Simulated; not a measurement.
The system is YSb.

```
Sb Y
1.0
     0.00000    3.09500    3.09500
     3.09500    0.00000    3.09500
     3.09500    3.09500    0.00000
Sb Y
1 1
Direct
  0.00000 0.00000 0.00000
  0.50000 0.50000 0.50000
```

* Program: an electronic-structure code
* Task: relaxation of cell and atoms
* Functional: PBEsol
* Dispersion: D3(BJ)
* Potentials or basis: built-in PAW
* Cutoff: 420 eV (not typed: the program's choice for these potentials)
* k mesh: 8 × 8 × 8
* Occupations: fermi-dirac, width 0.05 eV
* Spin: no spin polarisation

At the start: volume 29.65 Å³/atom.

Question: Where does the relaxation end?

Answer: It ends after 5 steps and the volume is 27.51 Å³/atom (-7.2 %); space group Fm-3m (No. 225, to 0.05 Å).

Step by step:
```csv
step,energy change (eV),largest force (eV/Å),volume (Å³)
1,0.0000,0.0000,59.29
2,-0.0226,0.0000,51.85
3,-0.0653,0.0000,55.35
4,-0.0658,0.0000,55.03
5,-0.0653,0.0000,55.03
```

Final structure:
```
Sb Y
1.0
     0.00000    3.01889    3.01889
     3.01889    0.00000    3.01889
     3.01889    3.01889    0.00000
Sb Y
1 1
Direct
  0.00000 0.00000 0.00000
  0.50000 0.50000 0.50000
```

Caveat: the plane-wave basis is chosen anew once the cell has moved, so the energies of steps on either side of that aren't comparable; pairwise dispersion overbinds metals, which lowers pressure and volume; the PAW data sets come from PBE, with cores solved anew for the run's functional, which leaves a small shift of forces and pressure.

Time and hardware: the PBEsol+D3(BJ) cell relaxation behind this (2 atoms in its input) needed 3.9 s (wall time) on 2 threads of Arm Neoverse V2, with a peak memory of 0.34 GiB. Launch command: `dft run input.yaml --threads 2 --pin off --max-ram 5632MiB --backend cpu --events-out ev --progress --plain --runs-dir out`. The host was shared, and the program was a development build.
